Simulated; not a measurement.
Clean, relaxed (100) surface of InP, space group F-43m (No. 216) (top face towards +c; atoms held fixed, by place in the list: 1, 2, 3):

```xyz
6
Lattice="4.1565 0.0000 0.0000 0.0000 4.1565 0.0000 0.0000 0.0000 24.3477" Properties=species:S:1:pos:R:3 pbc="T T T"
P     0.0000    2.0783    8.5000
In    2.0783    2.0783    9.9695
P     2.0783    0.0000   11.4391
In    0.0000    0.0000   12.8649
P     0.0000    2.0783   14.3830
In    2.0783    2.0783   15.8989
```

Theory: DFT PBEsol, scalar-relativistic, plane waves, PAW. Plane waves to 420 eV, a k mesh through Γ of 7×7×1 on the computed 6-atom cell and Gaussian smearing (0.05 eV); no spin polarisation. The cell repeats along c with a dipole correction in the vacuum.

N₂ is adsorbed on the top face, one adsorbate per 17.3 Å², and relaxed from 3 starting sites (fractions of a and b). The adsorption energy is E(slab + adsorbate) − E(slab) − E(free adsorbate, spin-polarised where open-shell). Heights count from the highest slab atom after relaxation. With the adsorbate the cell is lengthened along c to keep the vacuum.

```
                                                    start ends at E_ads (eV) height (Å)
                                 top (In) at (0.50, 0.50) not bound        0.00        4.75
hollow (In-In) at (0.00, 0.00), 0.7 Å under the top layer not bound       -0.05        2.32
                           bridge (In-In) at (0.50, 0.00) not bound        0.05        1.92
```

It doesn't bind at this level of theory (ends above -0.1 eV count as unbound; no dispersion correction).

Each end is the local minimum or symmetric point that its start leads to. The slab is only 7.3 Å thick, so the energies aren't converged with thickness.

Wall-clock times, where recorded: PBEsol cell relaxation (2 atoms), 15 s on one thread; PBEsol relaxation (5 runs, 2 to 8 atoms), 28 s to 4.5 min each on 1 to 2 threads. They ran on various Arm Neoverse and Intel Xeon processors (where recorded). Launch command of the longest: `dft run input.yaml --threads 2 --pin off --max-ram 5120MiB --backend cpu --events-out ev --progress --plain --runs-dir out`. This isn't a like-for-like benchmark. Some hosts were shared, and the program was a development build.
